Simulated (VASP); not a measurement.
Runs of VASP 6.6.1 on SBr. Symmetry: Aea2, No. 41, orthorhombic system. The conventional cell has a = 13.490 Å, b = 6.788 Å, c = 5.245 Å, α = 90.00°, β = 90.00°, γ = 90.00°. Br (site symmetry 1) has 1 S at 2.24 Å as nearest neighbours. S (site symmetry 1) has 1 S at 1.95 Å and 1 Br at 2.24 Å as nearest neighbours. 

```csv
task,level,cell,k mesh,cutoff (eV),smearing,supercell matrix,temperature,other keys,mesh quality,gap on the mesh (eV),pressure (GPa),largest force (eV/Å)
density of states,TPSS+D2,as given,2 × 7 × 7,520,tetrahedron,-,-,-,not flagged,2.32,1.1,0.52
electric field gradients,MS2,cell strained at random at fixed volume,2 × 7 × 7,520,gaussian 0.01 eV,-,-,-,not flagged,2.49,1.4,1.07
single point,PBE,as given,2 × 7 × 7,520,gaussian 0.1 eV,-,-,-,not flagged,(b),2.2,0.52
density of states,r2SCAN+D4,as given,2 × 7 × 7,520,tetrahedron,-,-,-,not flagged,2.43,0.3,0.49
band structure,PBEsol+rVV10,as given,2 × 7 × 7,520,methfessel-paxton 0.02 eV,-,-,ISMEAR = 1; SIGMA = 0.02,not flagged,2.11,0.2,(a)
```

Alike in all rows: potentials or basis VASP PAW PBE potentials, release 64 (Br, S); no spin polarisation.

**Question.** Estimate the missing entries.

**Answer.** (a) 0.42; (b) 2.17.

Caveats: the PAW data sets were made with another functional, which shifts forces and pressure a little (some runs); an odd mesh through Γ misses points on the zone boundary, where band edges often lie (some runs).

A k mesh can miss the band edges, and the runs leave out spin-orbit coupling on Br.

Run times: 5 timed runs behind this (inputs of 8 atoms) took 3 to 26 min of wall time each (median 13 min), on one MPI rank of Intel Xeon Platinum 8488C (Sapphire Rapids). For example: PBE single point, 3 min. Launch command of the longest: `mpirun -np 1 vasp_std > vasp.out`. The hosts were shared with other jobs.
